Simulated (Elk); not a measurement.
# Sn (Immm) in Elk: equation of state, part 2 of 2

Elk 11.2.3 (patched build). The steps go on from the part before.

### 3 Equation of state, PBEsol, 27.53 Å³/atom (volume scaled by 0.96)

File elk.in:

```
tasks
  0

xctype
  22

rgkmax
  10.0

gmaxvr
  20.0

lmaxapw
  10

lmaxo
  10

nrmtscf
  1.5

nxlo
  2

lorbcnd
  .true.

nempty
  8

epspot
  1e-06

epsengy
  1e-05

maxscl
  120

stype
  3

swidth
  0.001837466

tforce
  .true.

sppath
  './'

avec
  -3.21859009857 3.30995013374 4.35910478035
  3.21859009857 -3.30995013374 4.35910478035
  3.21859009857 3.30995013374 -4.35910478035

atoms
  1
  'Sn.in'
  1
  0.0000000000 0.0000000000 0.0000000000   0.000 0.000 0.000

ngridk
  11 11 11
```

File Sn.in:

```
 'Sn'                                       : spsymb
 'tin'                                      : spname
  -50.0000                                  : spzn
   216395.0922                              : spmass
  0.282843E-06    2.6000    49.2770    600    : rminsp, rmt, rmaxsp, nrmt
  17                                        : nstsp
   1   0   1   2.00000  T                   : nsp, lsp, ksp, occsp, spcore
   2   0   1   2.00000  T
   2   1   1   2.00000  T
   2   1   2   4.00000  T
   3   0   1   2.00000  T
   3   1   1   2.00000  T
   3   1   2   4.00000  T
   3   2   2   4.00000  T
   3   2   3   6.00000  T
   4   0   1   2.00000  T
   4   1   1   2.00000  F
   4   1   2   4.00000  F
   4   2   2   4.00000  F
   4   2   3   6.00000  F
   5   0   1   2.00000  F
   5   1   1   1.00000  F
   5   1   2   1.00000  F
   1                                        : apword
    0.1500   0  F                           : apwe0, apwdm, apwve
   0                                        : nlx
   5                                        : nlorb
   0   2                                    : lorbl, lorbord
    0.1500   0  F                           : lorbe0, lorbdm, lorbve
    0.1500   1  F
   1   2                                    : lorbl, lorbord
    0.1500   0  F                           : lorbe0, lorbdm, lorbve
    0.1500   1  F
   2   2                                    : lorbl, lorbord
    0.1500   0  F                           : lorbe0, lorbdm, lorbve
    0.1500   1  F
   1   2                                    : lorbl, lorbord
    0.1500   0  F                           : lorbe0, lorbdm, lorbve
   -3.1993   0  T
   2   2                                    : lorbl, lorbord
    0.1500   0  F                           : lorbe0, lorbdm, lorbve
   -0.9327   0  T
```

Potentials or basis: APW+lo converged.

Started as:

```bash
OMP_NUM_THREADS=2 elk
```

Wall time 67 s (2 threads of Arm Neoverse V2, shared host); peak memory 0.16 GiB.

It converged, with:

* Free energy: -168067.0418 eV
* Band gap on the k mesh: none (metal or under the smearing width)
* Density of states at the Fermi level: 0.44 states/eV per cell

### 4 Equation of state, PBEsol, 28.10 Å³/atom (volume scaled by 0.98)

elk.in: that of step 3 with these lines changed.

```diff
@@ -52,5 +52,5 @@
 avec
-  -3.21859009857 3.30995013374 4.35910478035
-  3.21859009857 -3.30995013374 4.35910478035
-  3.21859009857 3.30995013374 -4.35910478035
+  -3.24078797323 3.33277809732 4.38916852208
+  3.24078797323 -3.33277809732 4.38916852208
+  3.24078797323 3.33277809732 -4.38916852208
```

Sn.in is that of step 3.

Started as:

```bash
OMP_NUM_THREADS=2 elk
```

Run time: 69 s. Hardware: 2 threads of Arm Neoverse V2, shared host; peak memory 0.16 GiB.

Results (log left out):

```yaml
Free_energy: -168067.0335 eV
Band_gap_on_the_k_mesh: none (metal or under the smearing width)
Density_of_states_at_the_Fermi_level: 0.43 states/eV per cell
```

### 5 Equation of state, PBEsol, 29.25 Å³/atom (volume scaled by 1.02)

elk.in: that of step 4 with these lines changed.

```diff
@@ -52,5 +52,5 @@
 avec
-  -3.24078797323 3.33277809732 4.38916852208
-  3.24078797323 -3.33277809732 4.38916852208
-  3.24078797323 3.33277809732 -4.38916852208
+  -3.28429367420 3.37751871259 4.44809056664
+  3.28429367420 -3.37751871259 4.44809056664
+  3.28429367420 3.37751871259 -4.44809056664
```

Sn.in is that of step 4.

Started as:

```bash
OMP_NUM_THREADS=2 elk
```

Run time: 72 s. Hardware: 2 threads of Arm Neoverse V2, shared host; peak memory 0.17 GiB.

Results (log left out):

| Item | Value |
| --- | --- |
| Free energy | -168067.0078 eV |
| Band gap on the k mesh | none (metal or under the smearing width) |
| Density of states at the Fermi level | 0.40 states/eV per cell |

### 6 Equation of state, PBEsol, 29.82 Å³/atom (volume scaled by 1.04)

elk.in: that of step 5 with these lines changed.

```diff
@@ -52,5 +52,5 @@
 avec
-  -3.28429367420 3.37751871259 4.44809056664
-  3.28429367420 -3.37751871259 4.44809056664
-  3.28429367420 3.37751871259 -4.44809056664
+  -3.30562085415 3.39945126686 4.47697508091
+  3.30562085415 -3.39945126686 4.47697508091
+  3.30562085415 3.39945126686 -4.47697508091
```

Sn.in is that of step 5.

Potentials or basis: APW+lo converged.

Started as:

```bash
OMP_NUM_THREADS=2 elk
```

INFO.OUT:

```text
┌─────────────────────────┐
│ Elk code version 11.2.3 │
└─────────────────────────┘

All units are atomic (Hartree, Bohr, etc.)

┌─────────────────────────────────────────────────┐
│ Ground-state run starting from atomic densities │
└─────────────────────────────────────────────────┘

Lattice vectors :
  -3.305620854       3.399451267       4.476975081
   3.305620854      -3.399451267       4.476975081
   3.305620854       3.399451267      -4.476975081

Reciprocal lattice vectors :
 -0.4082075698E-17  0.9241469893      0.7017221666
  0.9503790036     -0.1135952546E-16  0.7017221666
  0.9503790036      0.9241469893      0.1618701930E-16

Unit cell volume      :    201.2363946
Brillouin zone volume :    1.232630976

Muffin-tin inner radius fraction :   0.1000000000E-01

Nuclei treated as point charges

Species : 1 (Sn)
 parameters loaded from : Sn.in
 name : tin
 nuclear charge    :   -50.00000000
 electronic charge :    50.00000000
 atomic mass :    216395.0922
 muffin-tin radius :    2.600000000
 number of radial points in muffin-tin :    897
 inner part over the whole radius :   0.9999503718E-02
 number on inner part of muffin-tin    :    646
 approximate nuclear radius :   0.8828114845E-04
[... 166 lines left out ...]
 electron kinetic            :      6501.5540541503
 core electron kinetic       :      6264.2906607406
 Coulomb                     :     -12515.354528961
 Coulomb potential           :     -10017.919222783
 nuclear-nuclear             :     -616.03128993138
 electron-nuclear            :     -13792.070283087
 Madelung                    :     -7506.3949175696
 xc potential                :     -213.70914375040
 exchange                    :     -159.50145687759
 correlation                 :     -3.0459492231286
 electron entropic           :    -0.12291239784149E-03
 total energy                :     -6176.3480038237
[... 9 lines left out ...]
Charges :
 core                        :    30.00000000
 valence                     :    20.00000000
 interstitial                :    2.010084300
 muffin-tins (core leakage)
  species : 1 (Sn)
   atom 1                    :    47.98991570     (  0.6506101602E-04)
 total in muffin-tins        :    47.98991570
 total calculated charge     :    49.99993512
 total charge                :    50.00000000
 error                       :   0.6488371836E-04

RMS change in Kohn-Sham potential (target) :   0.3183009776E-08 (  0.1000000000E-05)
Absolute change in total energy (target)   :   0.6960896826E-05 (  0.1000000000E-04)

Convergence targets achieved

┌──────────────────┐
│ Loop number : 16 │
└──────────────────┘

Energies :
 Fermi                       :     0.21849250159098
 sum of occupied eigenvalues :     -3730.0743123687
 electron kinetic            :      6501.5540541919
 core electron kinetic       :      6264.2906607839
 Coulomb                     :     -12515.354528978
 Coulomb potential           :     -10017.919222779
 nuclear-nuclear             :     -616.03128993138
 electron-nuclear            :     -13792.070283112
 Madelung                    :     -7506.3949175880
 xc potential                :     -213.70914378134
 exchange                    :     -159.50145687797
 correlation                 :     -3.0459492231119
 electron entropic           :    -0.12291239714324E-03
 total energy                :     -6176.3480037992
[... 9 lines left out ...]
Charges :
 core                        :    30.00000000
 valence                     :    20.00000000
 interstitial                :    2.010084298
 muffin-tins (core leakage)
  species : 1 (Sn)
   atom 1                    :    47.98991570     (  0.6506101531E-04)
 total in muffin-tins        :    47.98991570
 total calculated charge     :    49.99993512
 total charge                :    50.00000000
 error                       :   0.6488371757E-04

┌──────────────────────────────┐
│ Self-consistent loop stopped │
└──────────────────────────────┘

Wrote STATE.OUT

Warning : forces can be off the total's slope at a low rgkmax or by a GGA

Forces :
 species :    1 (Sn)
  atom :    1
   Hellmann-Feynman          :     0.00000000    0.00000000    0.00000000
   IBS                       :     0.00000000    0.00000000    0.00000000
   total force               :     0.00000000    0.00000000    0.00000000
   total magnitude           :     0.00000000
```

EQATOMS.OUT:

```text
Species :    1 (Sn)
 atom    1 is equivalent to atom(s)
   1
```

It took 73 s on 2 threads of Arm Neoverse V2, shared host; peak memory 0.17 GiB.

Results:

* Free energy: -168066.9911 eV
* Band gap on the k mesh: none (metal or under the smearing width)
* Density of states at the Fermi level: 0.39 states/eV per cell

### 7 Equation of state, PBEsol, 30.39 Å³/atom (volume scaled by 1.06)

elk.in: that of step 6 with these lines changed.

```diff
@@ -52,5 +52,5 @@
 avec
-  -3.30562085415 3.39945126686 4.47697508091
-  3.30562085415 -3.39945126686 4.47697508091
-  3.30562085415 3.39945126686 -4.47697508091
+  -3.32667633173 3.42110440643 4.50549161467
+  3.32667633173 -3.42110440643 4.50549161467
+  3.32667633173 3.42110440643 -4.50549161467
```

Sn.in is that of step 6.

Started as:

```bash
OMP_NUM_THREADS=2 elk
```

Run time: 75 s. Hardware: 2 threads of Arm Neoverse V2, shared host; peak memory 0.17 GiB.

It converged, with:

```yaml
Free_energy: -168066.9723 eV
Band_gap_on_the_k_mesh: none (metal or under the smearing width)
Density_of_states_at_the_Fermi_level: 0.37 states/eV per cell
```

### 8 Equation of state, PBEsol

Potentials or basis: APW+lo converged.

No new run: the results of the series are fitted here.

What came out:

```
Equilibrium volume                        : 26.57 Å³/atom (rough: see the caveat)
Bulk modulus at fixed shape and positions : 57 GPa (rough)
```

Energy against volume, from the lowest point:
```
volume (Å³/atom)  energy (meV/atom)
          26.953               0.00
          27.526               4.75
          28.100              13.07
          28.673              24.52
          29.247              38.75
          29.820              55.46
          30.394              74.30
```

Caveat: the minimum lies near or beyond the end of the volumes run; the cell was scaled at fixed shape and fractional positions, which overstates the stiffness of a crystal with free parameters, most of all of layers and chains.
